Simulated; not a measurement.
CaF2 (Fluorite) under changes of volume

One of the cells (13.579 Å³/atom); the others are scaled copies at fixed shape and fractional positions:

```
Ca F
1.0
     0.00000    2.73100    2.73100
     2.73100    0.00000    2.73100
     2.73100    2.73100    0.00000
Ca F
1 2
Direct
  0.00000 0.00000 0.00000
  0.75000 0.75000 0.75000
  0.25000 0.25000 0.25000
```

```yaml
Program: an electronic-structure code
Functional: r2SCAN
Potentials_or_basis: all-electron LAPW, scalar-relativistic
Cutoff: 240 eV (chosen from the basis error)
Basis_error_allowed: 0.002 eV/atom
k_mesh: 8 × 8 × 8
Occupations: fermi-dirac, width 0.05 eV
Spin: no spin polarisation
```

```csv
volume (Å³/atom),energy over the lowest point (meV/atom),pressure (GPa),gap on the mesh (eV)
12.764,9.14,4.9,8.33
13.036,2.78,2.7,8.20
13.308,0.00,0.7,8.08
13.579,?,?,?
13.851,3.69,-2.7,7.84
14.122,9.53,-4.1,7.72
14.394,17.65,-5.4,7.62
```

Question: What does the run at 13.579 Å³/atom give?

Answer: Energy over the lowest point 0.42 meV/atom; pressure -1.1 GPa; gap on the mesh 7.95 eV.

Worked out: A Birch-Murnaghan fit of order 3 (a polynomial in V^(-2/3)) to the other rows has its minimum at 13.40 Å³/atom with B0 = V·E''(V) = 89 GPa and B' = 4.5. It gives 0.42 meV/atom at 13.579 Å³/atom, against the run's 0.42, and -dE/dV = -1.1 GPa, against -1.1. A straight line through the other rows of the gap, of slope -5.94 eV per unit of ln V, gives 7.96 eV, against the run's 7.95.

Energies are extrapolated to zero smearing.

A mesh can miss the band edges.

Cost: 7 timed runs behind this (r2SCAN single point; inputs of 3 atoms) took 3.6 to 3.7 s of wall time each (median 3.7 s), on 2 threads of Arm Neoverse V2. Launch command: `dft run input.yaml --threads 2 --pin off --max-ram 6144MiB --backend cpu --events-out ev --progress --plain --runs-dir out`. The hosts were shared with other jobs. The program was a development build.
